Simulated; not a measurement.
## CaSe: from pressures at one cell to lattice constants

```xyz
2
Lattice="0.0000 2.9560 2.9560 2.9560 0.0000 2.9560 2.9560 2.9560 0.0000" Properties=species:S:1:pos:R:3 pbc="T T T"
Ca    0.0000    0.0000    0.0000
Se    2.9560    2.9560    2.9560
```

The cell is COD entry 1010880, as deposited and not checked against the literature; nothing was relaxed. It is an old determination, and later ones may differ.

All-electron LAPW, scalar-relativistic.

Sampling and basis: a Γ-centred 7×7×7 k mesh, Fermi–Dirac smearing of 0.01 eV, basis error target 1 meV/atom, no spin polarisation.

With PBE, a Birch–Murnaghan fit over five volumes gives V0 = 26.44 Å³/atom, B0 = 47.8 GPa and B0′ = 4.10. At the listed cell (25.83 Å³/atom) the functionals give these pressures:

```json
{"functional": "PBE", "P (GPa)": "1.17"}
{"functional": "LDA", "P (GPa)": "-3.12"}
{"functional": "PBEsol", "P (GPa)": "-1.10"}
{"functional": "r²SCAN", "P (GPa)": "0.61"}
```

(1) Taking the stiffness at this cell, B = B0 + B0′P = 52.6 GPa, to hold for all functionals, estimate each one's zero-pressure volume for this shape.

(2) A second LDA run at V/V(cell) = 0.96 gives -1.15 GPa. Use both LDA points to improve its estimate.

Results:

(1) Murnaghan's form from the cell, V0 = V (1 − B0′P/B)^(−1/B0′), gives LDA 24.50, PBEsol 25.32, r²SCAN 26.14 Å³/atom, against 26.44 for PBE; in length, LDA -2.5 %, PBEsol -1.4 %, r²SCAN -0.4 % from PBE. Each functional's own stiffness differs, by 20 to 30 % at times, and the shifts of volume are uncertain by as much.

(2) The mean modulus over that step is −ΔP/Δln V = 48 GPa. A Murnaghan curve with the same B0′ through both points has B0 = 57 GPa and V0 = 24.28 Å³/atom, which replaces the first estimate of 24.50.

Timing: 9 timed runs behind this (inputs of 2 atoms) needed 3.2 to 7.7 s of wall time each (median 4.1 s), on one thread (processor not recorded). The program was a development build.
